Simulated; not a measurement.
RbAlO2: settings compared

Launch command:

```bash
dft run input.yaml --threads 1 --pin off --max-ram 2560MiB --backend cpu --events-out ev --progress --plain --runs-dir out
```

input.yaml:

```yaml
crystal:
  lattice:
    - [0.0, 3.966416, 3.966416]
    - [3.966416, 0.0, 3.966416]
    - [3.966416, 3.966416, 0.0]
  atoms:
    - { symbol: O, position: [0.125, 0.125, 0.125] }
    - { symbol: O, position: [0.625, 0.125, 0.125] }
    - { symbol: O, position: [0.125, 0.125, 0.625] }
    - { symbol: O, position: [0.125, 0.625, 0.125] }
    - { symbol: Al, position: [0.0, 0.0, 0.0] }
    - { symbol: Al, position: [0.25, 0.25, 0.25] }
    - { symbol: Rb, position: [0.5, 0.5, 0.5] }
    - { symbol: Rb, position: [0.75, 0.75, 0.75] }
  symmetry: { tolerance: 0.0003 }
kpoints:
  mp_grid: { grid: [4, 4, 4], shift: [0, 0, 0] }
magnetization:
  spin_polarized: false
scf:
  occupations: { method: methfessel_paxton, width: 0.0862 }
hamiltonian:
  pseudopotentials: { kind: paw }
  xc: pbe
basis:
  ecutwfc: 420
output:
  forces: true
  stress: true
  eigenvalues: true
relax:
  max_steps: 40
  cell: {}
```

Origin of the cell: a database entry, scaled a little.

Output of this run (shortened):

```
SCF iter   1: F=—  HF=-9889.326902 eV  Δρ=5.06e-4  dr2=8.66e-5
SCF iter   2: F=—  HF=-9889.327156 eV  S|Δr|=    0.00e0  Δρ=6.18e-4  dr2=4.33e-4
SCF iter   3: F=—  HF=-9889.327182 eV  S|Δr|=    0.00e0  Δρ=2.89e-4  dr2=9.91e-5
SCF iter   4: F=—  HF=-9889.327310 eV  S|Δr|=    0.00e0  Δρ=6.07e-5  dr2=3.71e-6
SCF iter   5: F=—  HF=-9889.327316 eV  S|Δr|=    0.00e0  Δρ=9.34e-6  dr2=1.27e-7
SCF iter   6: F=-9889.327316 eV  HF=-9889.327316 eV  S|Δr|=    0.00e0  Δρ=2.92e-6  dr2=1.12e-8
relax step   1: F+E_penalty+E_count = -9889.327316 eV  Δ(F+E_penalty+E_count) = +0.000e0 eV  max|allowed force component| = 1.388e-17 eV/Å  Δτ_max = 0.0000 Å  P = +7.042 GPa  Ω = 124.803 Å³ […]
relax step   2: F+E_penalty+E_count = -9889.447347 eV  Δ(F+E_penalty+E_count) = -1.200e-1 eV  max|allowed force component| = 2.718e-17 eV/Å  Δτ_max = 0.0000 Å  P = +3.394 GPa  Ω = 128.798 Å³ […]
relax step   3: F+E_penalty+E_count = -9889.482687 eV  Δ(F+E_penalty+E_count) = -3.534e-2 eV  max|allowed force component| = 3.209e-17 eV/Å  Δτ_max = 0.0000 Å  P = +0.243 GPa  Ω = 132.750 Å³ […]
relax step   4: F+E_penalty+E_count = -9889.482255 eV  Δ(F+E_penalty+E_count) = +4.314e-4 eV  max|allowed force component| = 2.458e-17 eV/Å  Δτ_max = 0.0000 Å  P = +0.009 GPa  Ω = 133.066 Å³ […]
relax step   5: F+E_penalty+E_count = -9889.508376 eV  Δ(F+E_penalty+E_count) = -2.612e-2 eV  max|allowed force component| = 3.932e-17 eV/Å  Δτ_max = 0.0000 Å  P = +0.349 GPa  Ω = 133.066 Å³  stress off target by 3.49e-1 GPa […]
relax step   6: F+E_penalty+E_count = -9889.507868 eV  Δ(F+E_penalty+E_count) = +5.080e-4 eV  max|allowed force component| = 2.718e-17 eV/Å  Δτ_max = 0.0000 Å  P = +0.021 GPa  Ω = 133.537 Å³ […]
relax step   7: F+E_penalty+E_count = -9889.509995 eV  Δ(F+E_penalty+E_count) = -2.127e-3 eV  max|allowed force component| = 2.255e-17 eV/Å  Δτ_max = 0.0000 Å  P = +0.030 GPa  Ω = 133.537 Å³  stress off target by 3.04e-2 GPa […]
SCF 7 converged in 6 iterations: F = -9889.509995 eV  dr2 = 5.00e-12
basis re-selected at this cell: Δ(F+E_penalty+E_count) = -2.127e-3 eV, ΔP = +0.009 GPa vs the last step (what re-selecting the basis moved, of the pressure what is left beyond the Pulay corre […]
SCF converged after 6 iterations
Stability not checked: this state was not tested for a lower state beside it, because cold or Methfessel-Paxton smearing, or corrected tetrahedra, fill the levels in a way that the test cannot read (fill_not_monotonic; […]
Free energy (F): -9889.509995 eV
Harris-Foulkes:  -9889.509995 eV  (|F-HF|=3.64e-12)
Internal energy: -9889.509995 eV  (E = F + TS)
E sigma→0 (E₀):  -9889.509995 eV
Fermi energy:    6.546416 eV
--- Per-component energies (eV) ---
  E_band       = -175.481753
  E_kinetic    = 1145.733327
  E_local      = -2596.800652  (includes V_loc(G=0)·N_el)
  E_nonlocal   = 557.801311
  E_hartree    = 829.670184
  E_xc         = -641.310153
  E_vxc        = -715.388500  (∫ρ·V_xc dr)
  E_paw        = -6805.073982  (= ΣΔE_a)
  E_vpaw       = -226.177660  (= ΣTr[D̂ρ^β])
  E_aug_tail   = 0.009992  (compensation charges beyond the density's cutoff)
  E_ewald      = -2379.540022
  E_smearing   = 0.000000  (= −TS)
  Σ components = -9889.509995   (vs F -9889.509995, Δ=0.00e0)
--- Forces (eV/Å), atoms counted from 1 ---
  atom   1  O      0.000000    -0.000000     0.000000
  atom   2  O      0.000000    -0.000000    -0.000000
  atom   3  O      0.000000    -0.000000     0.000000
  atom   4  O      0.000000    -0.000000     0.000000
  atom   5  Al     0.000000     0.000000    -0.000000
  atom   6  Al    -0.000000    -0.000000    -0.000000
  atom   7  Rb    -0.000000    -0.000000     0.000000
  atom   8  Rb     0.000000     0.000000    -0.000000
  max |Σ_I F_I| component: 5.78e-18 eV/Å
--- Stress (GPa, compression-positive) ---
        0.030383      -0.000000      -0.000000
       -0.000000       0.030383      -0.000000
       -0.000000      -0.000000       0.030383
  P = ⅓ Tr σ = 0.0304 GPa (0.304 kbar)
--- Relaxed structure (5 steps of the walk, 5 accepted, 2 SCFs on fresh bases) ---
  F+E_penalty+E_count = -9889.509995 eV   max|allowed force component| = 2.255e-17 eV/Å   (the final SCF, on the basis selected at the relaxed cell)
  cell:  # Å, volume = 133.5366 Å³
    - [0.0, 4.056860, 4.056860]
    - [4.056860, 0.0, 4.056860]
    - [4.056860, 4.056860, 0.0]
  atoms:
    - { symbol: O, position: [0.125, 0.125, 0.125] }
    - { symbol: O, position: [0.625, 0.125, 0.125] }
    - { symbol: O, position: [0.125, 0.125, 0.625] }
    - { symbol: O, position: [0.125, 0.625, 0.125] }
    - { symbol: Al, position: [0.0, 0.0, 0.0] }
    - { symbol: Al, position: [0.25, 0.25, 0.25] }
    - { symbol: Rb, position: [0.5, 0.5, 0.5] }
    - { symbol: Rb, position: [0.75, 0.75, 0.75] }
```

The same input was run again with these changes:

1. `kpoints.mp_grid.shift` [0, 0, 0] → [0.5, 0.5, 0.5]; `magnetization` { spin_polarized: false } → { spin_polarized: true } (starts: flip); typed moments: none
2. `scf.lower_state_search` default → "off"; `scf.algorithm` default → direct_min; `scf.mixing.algorithm` default → anderson; `scf.mixing.beta` default → 0.1; `scf.mixing.ndim` default → 16
3. `scf.mixing.preconditioner` default → kerker_dos
4. `basis.ecutwfc` 420 → "18.4 Ry"; `crystal.symmetry` { tolerance: 0.0003 } → { detect: false }; `kpoints.mp_grid.grid` [4, 4, 4] → [2, 2, 2]

```json
{"run": "base", "end": "converged", "SCF iterations": "36", "volume (Å³/atom)": "16.69", "max force component (eV/Å)": "0.000", "moment (μB)": "–", "ΔE(σ→0) (meV/atom)": "0"}
{"run": "1", "end": "converged", "SCF iterations": "41", "volume (Å³/atom)": "16.69", "max force component (eV/Å)": "0.000", "moment (μB)": "0.00", "ΔE(σ→0) (meV/atom)": "0.06"}
{"run": "2", "end": "converged", "SCF iterations": "63", "volume (Å³/atom)": "16.69", "max force component (eV/Å)": "0.000", "moment (μB)": "–", "ΔE(σ→0) (meV/atom)": "0.00"}
{"run": "3", "end": "converged", "SCF iterations": "36", "volume (Å³/atom)": "16.69", "max force component (eV/Å)": "0.000", "moment (μB)": "–", "ΔE(σ→0) (meV/atom)": "0.00"}
{"run": "4", "end": "converged", "SCF iterations": "226", "volume (Å³/atom)": "16.07", "max force component (eV/Å)": "0.004", "moment (μB)": "–", "ΔE(σ→0) (meV/atom)": "891.31"}
```

Energies are compared only where functional, datasets, charge and starting cell are the same.

Run 4 relaxed to another structure than the base run, so its differences aren't those of the setting alone.

Not properties of the system: run 4 (too coarse or loose: `basis.ecutwfc` = "18.4 Ry", `kpoints.mp_grid.grid` = [2, 2, 2]).

Caveats of the base run: the relaxation held the start's symmetry, so the end may be a saddle point.

Run 1: spin is on but no moment was typed; the k mesh keeps only part of the crystal's symmetry.
Run 4: the cutoff lies below the datasets' advice; the program displaced the start to leave a saddle point.

Time of the base run: 15 s on 1 thread of Intel(R) Xeon(R) Platinum 8375C CPU @ 2.90GHz (Ice Lake), with other jobs on the host, peak memory 0.44 GiB, from the program's own first density.
